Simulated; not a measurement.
Spin-resolved density of states of GdMg3 (Fm-3m)

```xyz
4
Lattice="0.0000 3.6550 3.6550 3.6550 0.0000 3.6550 3.6550 3.6550 0.0000" Properties=species:S:1:pos:R:3 pbc="T T T"
Gd    0.0000    0.0000    0.0000
Mg    3.6550    3.6550    3.6550
Mg    1.8275    1.8275    1.8275
Mg    5.4825    5.4825    5.4825
```

Geometry: a structure as deposited in COD; nothing is relaxed.

Functional, mesh and filling: PBE, 6×6×6 k mesh, Fermi–Dirac smearing of 0.03 eV. LAPW is all-electron LAPW. Site moments are integrated in spheres about the atoms. Start moments (μB): Gd1 7.

Density of states, smoothed by a Gaussian of 0.15 eV:

| E − E_F (eV) | majority (states/eV/cell) | minority (states/eV/cell) |
| --- | --- | --- |
| -7.00 | 0.00 | 0.00 |
| -6.75 | 0.00 | 0.00 |
| -6.50 | 0.00 | 0.00 |
| -6.25 | 0.04 | 0.01 |
| -6.00 | 0.12 | 0.08 |
| -5.75 | 0.19 | 0.16 |
| -5.50 | 0.27 | 0.22 |
| -5.25 | 0.60 | 0.27 |
| -5.00 | 7.94 | 0.31 |
| -4.75 | 17.69 | 0.37 |
| -4.50 | 3.21 | 0.45 |
| -4.25 | 0.66 | 0.58 |
| -4.00 | 0.56 | 0.58 |
| -3.75 | 0.52 | 0.56 |
| -3.50 | 0.54 | 0.47 |
| -3.25 | 0.72 | 0.55 |
| -3.00 | 0.83 | 0.78 |
| -2.75 | 0.83 | 0.82 |
| -2.50 | 1.06 | 0.84 |
| -2.25 | 1.07 | 1.11 |
| -2.00 | 0.80 | 0.96 |
| -1.75 | 0.79 | 0.75 |
| -1.50 | 0.89 | 0.78 |
| -1.25 | 1.05 | 0.87 |
| -1.00 | 1.62 | 1.07 |
| -0.75 | 1.74 | 1.65 |
| -0.50 | 0.97 | 1.74 |
| -0.25 | 1.04 | 1.29 |
| 0.00 | 1.21 | 2.53 |
| 0.25 | 0.84 | 11.78 |
| 0.50 | 0.86 | 12.98 |
| 0.75 | 1.83 | 2.77 |
| 1.00 | 1.52 | 0.96 |
| 1.25 | 1.68 | 1.61 |
| 1.50 | 2.10 | 1.66 |
| 1.75 | 1.73 | 1.03 |
| 2.00 | 1.88 | 1.89 |
| 2.25 | 1.63 | 2.01 |
| 2.50 | 1.76 | 2.28 |
| 2.75 | 1.35 | 2.28 |

Q: What spin moment does the cell carry?

A: 7.18 μB. Site moments (μB): Gd1 7.14, Mg2 -0.03, Mg3 0.01, Mg4 0.01.

Löwdin populations of d and f shells (filled inner shells left out):

```json
{"shell": "Gd1 5d", "up": "1.79", "down": "1.45"}
{"shell": "Gd1 4f", "up": "7.00", "down": "0.13"}
```

Without U a semilocal functional puts the f levels too near the Fermi level, which can change moments and the order of magnetic states; site and cell moments are spin moments. Spin–orbit coupling is left out although heavy atoms are present. With open f shells a run can end in a state that isn't the lowest. These are results for the start and cell typed. The real compound can order otherwise, in a larger cell, or not at all, since semilocal functionals at zero temperature often overstate magnetism.

Time and hardware: the run behind this (4 atoms in its input) took 7.9 s of wall time on 2 threads of Intel Xeon 6975P-C (Granite Rapids), with a peak memory of 0.46 GiB. Launch command: `dft run input.yaml --threads 2 --pin off --max-ram 6144MiB --backend cpu --events-out ev --progress --plain --runs-dir out`. The host was shared with other jobs. The program was a development build.
